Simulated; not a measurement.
# PdS: a short molecular-dynamics run

What does PdS do over 40 steps of 1 fs under a Langevin thermostat at 1200 K? The cell is a database structure of 16 atoms, taken as it stands, without a relaxation.

Program: an electronic-structure code. Level of theory: DFT LDA, plane waves, PAW, scalar-relativistic, no spin polarisation. These are calculated values, not measurements.

## (1) The system as given

The cell holds 16 atoms (Pd8S8): a = 6.475 Å, b = 6.475 Å, c = 6.676 Å, α = 90.00°, β = 90.00°, γ = 90.00°.

Coordinates:

```
CELL_PARAMETERS angstrom
6.47462 0.00000 0.00000
0.00000 6.47462 0.00000
0.00000 0.00000 6.67601
ATOMIC_POSITIONS crystal
Pd 0.00000 0.00000 0.25000
Pd 0.00000 0.00000 0.75000
Pd 0.00000 0.50000 0.00000
Pd 0.50000 0.00000 0.50000
Pd 0.47500 0.25000 0.00000
Pd 0.75000 0.47500 0.50000
Pd 0.52500 0.75000 0.00000
Pd 0.25000 0.52500 0.50000
S 0.20000 0.32000 0.22000
S 0.68000 0.20000 0.72000
S 0.80000 0.68000 0.22000
S 0.32000 0.80000 0.72000
S 0.80000 0.68000 0.78000
S 0.32000 0.80000 0.28000
S 0.20000 0.32000 0.78000
S 0.68000 0.20000 0.28000
```

## (2) Molecular dynamics

input.yaml reads:

```yaml
crystal:
  lattice:
    - [6.4746216, 0.0, 0.0]
    - [0.0, 6.4746216, 0.0]
    - [0.0, 0.0, 6.67600952]
  atoms:
    - { symbol: Pd, position: [0.0, 0.0, 0.25] }
    - { symbol: Pd, position: [0.0, 0.0, 0.75] }
    - { symbol: Pd, position: [0.0, 0.5, 0.0] }
    - { symbol: Pd, position: [0.5, 0.0, 0.5] }
    - { symbol: Pd, position: [0.475, 0.25, 0.0] }
    - { symbol: Pd, position: [0.75, 0.475, 0.5] }
    - { symbol: Pd, position: [0.525, 0.75, 0.0] }
    - { symbol: Pd, position: [0.25, 0.525, 0.5] }
    - { symbol: S, position: [0.2, 0.32, 0.22] }
    - { symbol: S, position: [0.68, 0.2, 0.72] }
    - { symbol: S, position: [0.8, 0.68, 0.22] }
    - { symbol: S, position: [0.32, 0.8, 0.72] }
    - { symbol: S, position: [0.8, 0.68, 0.78] }
    - { symbol: S, position: [0.32, 0.8, 0.28] }
    - { symbol: S, position: [0.2, 0.32, 0.78] }
    - { symbol: S, position: [0.68, 0.2, 0.28] }
kpoints:
  mp_grid: { grid: [3, 3, 2] }
magnetization:
  spin_polarized: false
scf:
  occupations: { method: fermi_dirac, width: 0.05 }
hamiltonian:
  pseudopotentials: { kind: paw }
  xc: lda
basis:
  ecutwfc: 420
md:
  timestep: 1.0
  n_steps: 40
  ensemble: nvt_langevin
  temperature: 1200.0
  initial_velocities: maxwell_boltzmann
  seed: 180476
```

On the command line:

```
$ dft run input.yaml --threads 2 --pin off --max-ram 2560MiB --backend cpu --events-out ev --progress --plain --runs-dir out
```

Log, shortened:

```text
Warning: md: disabling space-group detection — thermal motion breaks the input geometry's symmetry, so no spatial operation reduces the k-mesh or symmetrises the density; time reversal is kept, so that k and −k are solved as one point where they differ and the mesh holds both, and exact [...]
Warning: RAYON_NUM_THREADS=2 ignored (pool sized by the plan → 2); use --threads N
[...]
Pseudopotentials: kind: paw
Pseudopotential: Pd, paw, valence charge 18, recommended cutoff 420 eV (normal), Pd.paw
Pseudopotential: S, paw, valence charge 6, recommended cutoff 420 eV (normal), S.paw
Functional definition: SPW92
[...]
Crystal: 16 atoms, lattice volume = 279.863 Å³
Basis set: ecut = 420 eV, 5467 PW (Γ)
Bands: 116, of which v1, the nominal top of the filled ones, is band 96 counted from 1 (95 counted from 0)
Symmetry: 1 space group operations
k-points: 10 of 18 (time reversal used)
[...]
SCF iter   1: F=—  HF=-61719.130433 eV  |F-HF|=—  |Δ(HF+E_count)|=         —  Δρ=1.10e-2  dr2=2.96e-1  ethr=1.77e-3  ⟨swp⟩=5.4  Hψ=4402  notcnv=0  defer=33
[...]
md step     0: t =     0.00 fs  T =  1125.0 K  F+E_penalty+E_count = -61719.05662568 eV  E_kin = 2.326680 eV  (9 SCF iters)
[...]
md step    10: t =    10.00 fs  T =   845.8 K  F+E_penalty+E_count = -61718.56762683 eV  E_kin = 1.749176 eV  (6 SCF iters)
[...]
md step    20: t =    20.00 fs  T =   616.0 K  F+E_penalty+E_count = -61717.91710070 eV  E_kin = 1.274076 eV  (6 SCF iters)
[...]
md step    30: t =    30.00 fs  T =   682.2 K  F+E_penalty+E_count = -61717.81493456 eV  E_kin = 1.410917 eV  (7 SCF iters)
[...]
md step    39: t =    39.00 fs  T =   996.0 K  F+E_penalty+E_count = -61718.36119165 eV  E_kin = 2.059879 eV  (4 SCF iters)
[...]
md step    40: t =    40.00 fs  T =   966.8 K  F+E_penalty+E_count = -61718.41268020 eV  E_kin = 1.999405 eV  (6 SCF iters)
SCF converged after 6 iterations
Free energy (F): -61718.412680 eV
[...]
E sigma→0 (E₀):  -61718.403377 eV
Entropy (-TS):   -0.018606 eV (-1.163 meV/atom)
Fermi energy:    11.403361 eV
[...]
--- Forces (eV/Å), atoms counted from 1 ---
  atom   1  Pd    -0.69328170     1.10958087    -0.33212609
  atom   2  Pd     1.72467053     0.00899859    -0.35941309
  atom   3  Pd    -0.73354203     0.38352452    -0.28494150
  atom   4  Pd     0.15950343     0.14550198    -0.91857204
  atom   5  Pd    -0.11859498     0.11750529    -0.65505453
  atom   6  Pd     0.36824922     0.52091033    -0.43945331
  atom   7  Pd     0.21847445     0.18688981     1.90391058
  atom   8  Pd     0.26303822    -0.83828018    -0.87461200
[...]
--- MD trajectory: 40 steps, t = 0.0 → 40.0 fs ---
  final state: T = 966.8 K   F+E_penalty+E_count = -61718.41268020 eV   E_kin = 1.999405 eV
```

Run time: 13 min. Hardware: 2 threads of an Arm CPU, shared host; peak memory 1 GiB.

## (3) The trajectory

The trajectory, every 3 steps (energies from step 0); msd is the mean square displacement from the start, the centre of mass held:

```
time (fs)  T (K)  potential energy change (meV/atom)  msd S (Å²)  msd Pd (Å²)
      0.0   1125                                 0.0       0.000        0.000
      3.0   1066                                 5.7       0.001        0.000
      6.0    989                                14.7       0.004        0.001
      9.0    876                                26.1       0.009        0.001
     12.0    734                                39.4       0.014        0.002
     15.0    725                                52.6       0.020        0.003
     18.0    580                                64.9       0.027        0.004
     21.0    642                                74.4       0.032        0.005
     24.0    525                                81.7       0.037        0.006
     27.0    483                                83.3       0.041        0.007
     30.0    682                                77.6       0.043        0.008
     33.0    787                                69.0       0.044        0.010
     36.0    937                                56.2       0.045        0.011
     39.0    996                                43.5       0.045        0.012
     40.0    967                                40.2       0.045        0.013
```

time (fs), T (K) and a bar:
```
      0.0       1125 ##############################
      2.0       1108 #############################
      3.0       1066 ###########################
      5.0       1068 ###########################
      7.0        889 ###################
      9.0        876 ###################
     10.0        846 #################
     12.0        734 ############
     14.0        737 ############
     16.0        702 ###########
     17.0        616 #######
     19.0        584 #####
     21.0        642 ########
     23.0        591 ######
     24.0        525 ###
     26.0        465 
     28.0        559 ####
     30.0        682 ##########
     31.0        676 ##########
     33.0        787 ###############
     35.0        877 ###################
     37.0        957 ######################
     38.0       1022 #########################
     40.0        967 #######################
```

Pair distribution over the second half of the run:

```csv
r (Å),g Pd–Pd,g Pd–S,g S–S
0.68,0.00,0.00,0.00
0.84,0.00,0.00,0.00
1.00,0.00,0.00,0.00
1.16,0.00,0.00,0.00
1.32,0.00,0.00,0.00
1.48,0.00,0.00,0.00
1.64,0.00,0.00,0.00
1.80,0.00,0.00,0.00
1.96,0.00,0.00,0.00
2.12,0.00,1.70,0.00
2.28,0.00,5.13,0.00
2.44,0.00,4.59,0.00
2.60,0.00,1.13,0.00
2.76,0.00,0.05,0.00
2.92,0.00,0.00,0.98
3.08,0.35,0.08,2.03
```

First peaks of g(r) (not always the tallest), and, where a minimum follows, the mean number of second-named atoms round a first-named one up to the next minimum:

| pair | peak (Å) | height | minimum (Å) | neighbours |
| --- | --- | --- | --- | --- |
| Pd–S | 2.36 | 5.2 | 2.84 | 4.0 |

## (4) Positions and forces

Positions (Å) and forces (eV/Å):

```xyz
16
Lattice="6.475 0.000 0.000 0.000 6.475 0.000 0.000 0.000 6.676" Properties=species:S:1:pos:R:3:forces:R:3 pbc="T T T" time_fs=7.0 T=889 dE=0.2918
Pd    0.005   -0.027    1.683   -0.128    0.551   -0.033
Pd   -0.005   -0.006    5.031    0.256   -0.089   -0.098
Pd    0.002    3.250    0.004   -0.187    0.178    0.023
Pd    3.238   -0.006    3.335    0.491    0.434   -0.576
Pd    3.083    1.623    0.007   -0.634    0.699   -0.120
Pd    4.848    3.064    3.335   -0.446   -0.075    0.304
Pd    3.397    4.846   -0.050    0.374   -0.425    0.966
Pd    1.603    3.421    3.349    0.705    0.714   -0.095
S     1.283    2.141    1.517   -0.311   -1.838   -0.326
S     4.449    1.223    4.821    0.783    0.092    0.369
S     5.148    4.467    1.459    0.756    0.476    0.696
S     2.181    5.164    4.777   -2.262    0.447    0.522
S     5.147    4.414    5.256    1.106    0.746   -1.168
S     2.038    5.180    1.864   -0.940    0.617   -0.574
S     1.289    2.087    5.154   -0.440   -1.424    0.469
S     4.420    1.354    1.862    0.876   -1.103   -0.361
16
Lattice="6.475 0.000 0.000 0.000 6.475 0.000 0.000 0.000 6.676" Properties=species:S:1:pos:R:3:forces:R:3 pbc="T T T" time_fs=13.0 T=760 dE=0.7025
Pd    0.018   -0.042    1.692   -0.314    0.953   -0.083
Pd   -0.004   -0.014    5.047    0.477   -0.170   -0.161
Pd    0.000    3.256    0.000   -0.370    0.361    0.151
Pd    3.244   -0.008    3.335    0.768    0.731   -0.999
Pd    3.085    1.628    0.018   -0.589    0.736   -0.304
Pd    4.839    3.044    3.341   -0.327    0.397    0.490
Pd    3.398    4.836   -0.084    0.214   -0.287    1.824
Pd    1.599    3.445    3.357    0.727    0.736   -0.379
S     1.280    2.169    1.532   -0.274   -1.950   -0.589
S     4.495    1.160    4.838    0.287    0.607    0.277
S     5.118    4.525    1.465    1.003   -0.164    0.770
S     2.252    5.160    4.765   -2.983    0.320    0.304
S     5.125    4.426    5.277    1.689    0.330   -1.561
S     2.008    5.190    1.847   -0.647    0.597   -0.453
S     1.279    2.099    5.112   -0.337   -1.591    1.075
S     4.433    1.402    1.858    0.678   -1.607   -0.362
16
Lattice="6.475 0.000 0.000 0.000 6.475 0.000 0.000 0.000 6.676" Properties=species:S:1:pos:R:3:forces:R:3 pbc="T T T" time_fs=20.0 T=616 dE=1.1395
Pd    0.035   -0.043    1.706   -0.635    1.384   -0.186
Pd   -0.007   -0.023    5.059    0.911   -0.338   -0.198
Pd    0.002    3.268   -0.009   -0.559    0.532    0.083
Pd    3.251   -0.015    3.345    0.911    0.918   -1.306
Pd    3.088    1.644    0.032   -0.525    0.684   -0.432
Pd    4.832    3.017    3.348   -0.202    0.838    0.605
Pd    3.409    4.814   -0.109   -0.168   -0.078    2.614
Pd    1.591    3.470    3.364    0.724    0.816   -0.767
S     1.256    2.186    1.547   -0.083   -1.864   -0.805
S     4.545    1.090    4.856   -0.407    1.310    0.164
S     5.096    4.593    1.474    1.164   -0.837    0.802
S     2.287    5.153    4.771   -3.394    0.311   -0.080
S     5.101    4.461    5.269    2.392   -0.340   -1.679
S     1.975    5.229    1.830   -0.185    0.198   -0.256
S     1.286    2.100    5.065   -0.374   -1.633    1.714
S     4.454    1.428    1.848    0.430   -1.900   -0.274
16
Lattice="6.475 0.000 0.000 0.000 6.475 0.000 0.000 0.000 6.676" Properties=species:S:1:pos:R:3:forces:R:3 pbc="T T T" time_fs=27.0 T=483 dE=1.3322
Pd    0.048   -0.027    1.709   -0.877    1.616   -0.253
Pd   -0.015   -0.041    5.069    1.535   -0.525   -0.215
Pd    0.006    3.275   -0.016   -0.716    0.634   -0.066
Pd    3.255   -0.014    3.360    0.793    0.758   -1.359
Pd    3.093    1.665    0.044   -0.464    0.531   -0.545
Pd    4.827    3.001    3.361   -0.071    0.900    0.459
Pd    3.427    4.791   -0.126   -0.311    0.008    3.195
Pd    1.577    3.497    3.371    0.651    0.586   -1.017
S     1.232    2.184    1.543    0.176   -1.531   -0.655
S     4.592    1.035    4.855   -1.220    2.013    0.194
S     5.096    4.646    1.496    1.061   -1.291    0.644
S     2.278    5.156    4.805   -3.440    0.443   -0.641
S     5.095    4.487    5.240    2.648   -0.861   -1.476
S     1.952    5.265    1.832    0.282   -0.175   -0.166
S     1.279    2.076    5.029   -0.254   -1.391    1.998
S     4.479    1.421    1.836    0.207   -1.715   -0.097
16
Lattice="6.475 0.000 0.000 0.000 6.475 0.000 0.000 0.000 6.676" Properties=species:S:1:pos:R:3:forces:R:3 pbc="T T T" time_fs=33.0 T=787 dE=1.1041
Pd    0.051   -0.004    1.704   -0.887    1.520   -0.292
Pd   -0.014   -0.051    5.077    1.996   -0.562   -0.248
Pd    0.015    3.284   -0.018   -0.795    0.600   -0.171
Pd    3.266   -0.007    3.368    0.514    0.414   -1.176
Pd    3.086    1.674    0.048   -0.274    0.376   -0.544
Pd    4.821    2.991    3.381    0.112    0.846    0.114
Pd    3.437    4.765   -0.130    0.007    0.031    2.885
Pd    1.566    3.526    3.371    0.518   -0.010   -0.967
S     1.219    2.159    1.528    0.333   -1.058   -0.386
S     4.633    1.029    4.848   -1.922    2.245    0.211
S     5.095    4.678    1.526    0.906   -1.536    0.372
S     2.233    5.163    4.842   -2.905    0.657   -0.961
S     5.127    4.511    5.192    1.936   -1.143   -0.710
S     1.937    5.276    1.829    0.601   -0.218   -0.032
S     1.263    2.040    5.019   -0.019   -0.841    1.865
S     4.511    1.398    1.827   -0.121   -1.319    0.041
16
Lattice="6.475 0.000 0.000 0.000 6.475 0.000 0.000 0.000 6.676" Properties=species:S:1:pos:R:3:forces:R:3 pbc="T T T" time_fs=40.0 T=967 dE=0.6439
Pd    0.042    0.029    1.702   -0.693    1.110   -0.332
Pd    0.005   -0.079    5.078    1.725    0.009   -0.359
Pd    0.015    3.305   -0.021   -0.734    0.384   -0.285
Pd    3.281    0.002    3.372    0.160    0.146   -0.919
Pd    3.083    1.694    0.058   -0.119    0.118   -0.655
Pd    4.810    3.000    3.401    0.368    0.521   -0.439
Pd    3.442    4.740   -0.121    0.218    0.187    1.904
Pd    1.562    3.562    3.369    0.263   -0.838   -0.875
S     1.200    2.122    1.488    0.603   -0.411    0.110
S     4.656    1.066    4.839   -1.967    1.805    0.355
S     5.114    4.685    1.582    0.471   -1.587   -0.204
S     2.139    5.185    4.867   -1.500    0.635   -0.641
S     5.183    4.519    5.124    0.643   -1.168    0.432
S     1.909    5.286    1.834    1.082   -0.192   -0.001
S     1.250    1.995    5.025    0.228   -0.134    1.597
S     4.562    1.354    1.812   -0.748   -0.582    0.312
```

## (5) What came out

| quantity | value |
| --- | --- |
| length | 40 steps of 1 fs |
| temperature, first and last step | 1125 and 967 K |
| temperature, second half | mean 718 K, from 465 to 1022 K |
| potential energy, second half | +69 meV/atom from the start |
| mean square displacement, second half | S 0.041, Pd 0.009 Å² |

What this shows: Against a set 1200 K the second half averages 718 K, going from 616 to 967 K over that half; 69 meV/atom has gone into potential energy, and a thermostat that acts over some 100 fs has not made it up in 40 fs. No atom gets farther than 0.36 Å from its start, with the drift of the whole removed, against a typical distance of 2.3 Å between sites at the start. Averages from a run of 40 fs with 16 atoms are rough. The k-mesh is coarse.
